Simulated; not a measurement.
# LaNi$_{2}$P$_{2}$, one cell by several methods

```
La Ni P
1.0
    -2.00350    2.00350    4.81600
     2.00350   -2.00350    4.81600
     2.00350    2.00350   -4.81600
La Ni P
1 2 2
Direct
  0.00000 0.00000 0.00000
  0.75000 0.25000 0.50000
  0.25000 0.75000 0.50000
  0.37600 0.37600 0.00000
  0.62400 0.62400 0.00000
```

Atom numbers follow the list: La1, Ni2, Ni3, P4, P5.

The cell is COD entry 1538578, as deposited and not checked against the literature; nothing was relaxed.

Spin–orbit coupling is left out, though it moves levels of the heavy atoms by tenths of an eV or more.

Levels of theory: DFT, PBE, PAW with the program's default frozen-core files, scalar-relativistic; DFT, PBE, all-electron PAW with datasets made for the crystal, scalar-relativistic; DFT, PBE, all-electron LAPW, scalar-relativistic.

For PAW: a Γ-centred 8×8×10 k mesh, Fermi–Dirac smearing of 0.05 eV, cutoff 420 eV, spin-polarised from start moments Ni2 1.5, Ni3 1.5 μB (the moments died away, and the run ended non-magnetic); this mesh doesn't keep the crystal's whole symmetry, which leaves small spurious terms. The crystal-made all-electron datasets (AE datasets) take a cutoff of 280 eV at this cell. LAPW targets a basis error of 1 meV/atom. The runs share mesh, smearing and spin set-up. Plane-wave (PAW) pressures include the program's estimate of the Pulay term.

Stress and pressure are positive in compression.

Levels count from the Fermi level.

```json
{"quantity": "pressure (GPa)", "PAW": "-0.58", "AE datasets": "-0.55", "LAPW": "-0.54"}
{"quantity": "stress xx (GPa)", "PAW": "-0.40", "AE datasets": "-0.36", "LAPW": "-0.36"}
{"quantity": "stress zz (GPa)", "PAW": "-0.93", "AE datasets": "-0.92", "LAPW": "-0.91"}
{"quantity": "force on P4, z (eV/Å)", "PAW": "-0.677", "AE datasets": "-0.676", "LAPW": "-0.676"}
{"quantity": "highest filled level at P (eV)", "PAW": "-0.605", "AE datasets": "-0.606", "LAPW": "-0.606"}
{"quantity": "lowest empty level at P (eV)", "PAW": "0.368", "AE datasets": "0.369", "LAPW": "0.369"}
{"quantity": "highest filled level at N (eV)", "PAW": "-0.925", "AE datasets": "-0.925", "LAPW": "-0.925"}
{"quantity": "lowest empty level at N (eV)", "PAW": "0.034", "AE datasets": "0.033", "LAPW": "0.033"}
{"quantity": "highest filled level at Γ (eV)", "PAW": "-0.017", "AE datasets": "-0.016", "LAPW": "-0.016"}
{"quantity": "lowest empty level at Γ (eV)", "PAW": "1.787", "AE datasets": "1.792", "LAPW": "1.792"}
```

PAW's pressure differs from the LAPW value by -0.04 GPa.

Run times: 3 timed runs behind this (inputs of 5 atoms) needed 2.7 to 7.3 min of wall time each, on 2 threads (processor not recorded). The program was a development build.
